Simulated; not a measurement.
Crystal: LaSe.

```
La Se
1.0
     0.00000    3.03000    3.03000
     3.03000    0.00000    3.03000
     3.03000    3.03000    0.00000
La Se
1 1
Direct
  0.00000 0.00000 0.00000
  0.50000 0.50000 0.50000
```

| Property | Result |
| --- | --- |
| Program | unnamed code |
| Task | relaxation of cell and atoms |
| Functional | PBE |
| Potentials or basis | built-in PAW |
| Cutoff | 420 eV (not typed: the program's choice for these potentials) |
| k mesh | 8 × 8 × 8 |
| Occupations | fermi-dirac, width 0.05 eV |
| Spin | no spin polarisation |

At the start: volume 27.82 Å³/atom.

Task: Where does the relaxation end?

Result: It ends after 5 steps and the volume is 28.48 Å³/atom (+2.4 %); space group Fm-3m (No. 225, to 0.05 Å).

Step by step:
| step | energy change (eV) | largest force (eV/Å) | volume (Å³) |
| --- | --- | --- | --- |
| 1 | 0.0000 | 0.0000 | 55.64 |
| 2 | 0.0000 | 0.0000 | 58.32 |
| 3 | -0.0068 | 0.0000 | 57.01 |
| 4 | -0.0068 | 0.0000 | 56.95 |
| 5 | -0.0068 | 0.0000 | 56.95 |

Final structure:
```yaml
crystal:
  lattice:
    - [0.00000, 3.05374, 3.05374]
    - [3.05374, 0.00000, 3.05374]
    - [3.05374, 3.05374, 0.00000]
  atoms:
    - { symbol: La, position: [0.00000, 0.00000, 0.00000] }
    - { symbol: Se, position: [0.50000, 0.50000, 0.50000] }
```

Caveat: the plane-wave basis is chosen anew once the cell has moved, so the energies of steps on either side of that aren't comparable.

Timing: the PBE cell relaxation behind this (2 atoms in its input) took 2.4 s of wall time on 2 threads of Intel Xeon 6975P-C (Granite Rapids), with a peak memory of 0.41 GiB. Command: `dft run input.yaml --threads 2 --pin off --max-ram 5632MiB --backend cpu --events-out ev --progress --plain --runs-dir out`. The host was shared, so the time is rough. The program was a development build.
